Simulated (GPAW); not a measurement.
Runs of GPAW 26.7.0 on BaTiO3. The structure is tetragonal, space group P4mm (No. 99). The conventional cell has a = 4.000 Å, b = 4.000 Å, c = 4.018 Å, α = 90.00°, β = 90.00°, γ = 90.00°. Around Ba (site symmetry 4mm) lie 12 O at 2.79 to 2.88 Å. Ti (site symmetry 4mm) is surrounded by 6 O at 1.89 to 2.13 Å. O (site symmetry 2mm) has 2 Ti at 2.00 Å as nearest neighbours. Around O (site symmetry 4mm) lie 2 Ti at 1.89 to 2.13 Å. 

```tsv
task	level	spin	cell	k mesh	cutoff (eV)	maxiter	band path	band points	spin axis theta (degrees)	spin axis phi (degrees)	gap on the mesh (eV)	pressure (GPa)	largest force (eV/Å)
band structure	mBEEF	SOC, no magnetisation	as given	4 × 4 × 4	800	150	GXMGZRAZ,XR,MA	60	90	45	2.24	2.0	0.49
single point	PBE	off	volume scaled by 0.96	6 × 6 × 6	600	80	-	-	-	-	1.89	(a)	0.11
single point	PBE	off	as given	7 × 7 × 7	800	150	-	-	-	-	1.91	3.8	(b)
band structure	vdW-DF2	SOC, no magnetisation	as given	4 × 4 × 4	800	150	GXMGZRAZ,XR,MA	80	0	0	1.83	-	0.19
relaxation of cell and atoms	TPSS+D3(BJ)	off	relaxed to -2 GPa	4 × 4 × 4	800	150	-	-	-	-	1.91	-1.8	0.01
```

Alike in all rows: potentials or basis GPAW PAW data sets (gpaw-data 1.2.1), pw; smearing fermi-dirac 0.05 eV.

Estimate the missing entries.

(a) 7.2; (b) 0.25.

Caveats: the PAW data sets were made with another functional, which shifts forces and pressure a little (some runs); spin-orbit coupling is left out, which moves the levels of the heavy elements (some runs); spin-orbit coupling was added after a scalar SCF, so levels and gaps hold it while energy, forces, pressure and moments don't (some runs); this program's spin-orbit splittings come out too wide for heavy elements (some runs); the cutoff is short for stress and forces, so pressures can be off by a GPa or more (some runs); an odd mesh through Γ misses points on the zone boundary, where band edges often lie (some runs); the real-space grid changes only in steps as the cell moves (some runs).

A k mesh can miss the band edges, and rows without SOC leave out spin-orbit coupling on Ba.

Wall-clock times with 5 atoms in the input: PBE single point (2 runs), 67 to 87 s each; vdW-DF2 band structure, 2.9 min; mBEEF band structure, 6.7 min; TPSS+D3(BJ) cell relaxation, 24 min. They ran on one thread of Arm Neoverse V1 or Arm Neoverse V2. This isn't a like-for-like benchmark. The hosts were shared with other jobs, which can slow a run.
